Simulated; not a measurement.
# Barrier of one jump, H in AlGaP2

These are results of an electronic-structure code, DFT PBE, scalar-relativistic, plane waves, PAW, not measurements. Settings: 420 eV cutoff, 3×3×3 k-mesh, Gaussian smearing of 0.02 eV, no spin polarisation.

Host crystal, relaxed:

```
Al Ga P
1.0
     3.89608    0.00000    0.00000
     0.00000    3.89608    0.00000
     0.00000    0.00000    5.50200
Al Ga P
1 1 2
Direct
  0.50000 0.50000 0.50000
  0.00000 0.00000 0.00000
  0.00000 0.50000 0.25116
  0.50000 0.00000 0.74884
```

In a supercell of 16 host sites with charge +1, interstitial H hops to an equivalent place, moving 0.69 Å between the relaxed ends. Climbing-image nudged elastic band at fixed cell with images 0 (start) to 6 (end), the path measured over all atoms, converged to 0.05 eV/Å; the order of the saddle wasn't checked, and the small cell leaves errors of about a tenth of an eV. Zero-point motion and tunnelling, which matter for H, are left out.

Supercell rows in host cell vectors: 1 -1 1; -1 -1 -1; 1 1 -1. H was set at (0.500, 0.500, 0.000) of the host cell.

At the relaxed start H has 1 P at 1.43 Å, 1 Ga at 1.87 Å, 1 Al at 2.88 Å, 1 Ga at 2.89 Å, 1 P at 2.90 Å.

Question: How high is the barrier, and where does the atom pass?

Answer: 0.00 eV at image 3, where H has 1 P at 1.43 Å, 1 Ga at 1.85 Å, 1 Ga at 2.86 Å, 2 P at 3.06 Å, 2 Al at 3.06 Å.

Cost: 1 run of about 8.1 core-minutes, on AMD EPYC 7B13 (Zen 3) (shared hosts).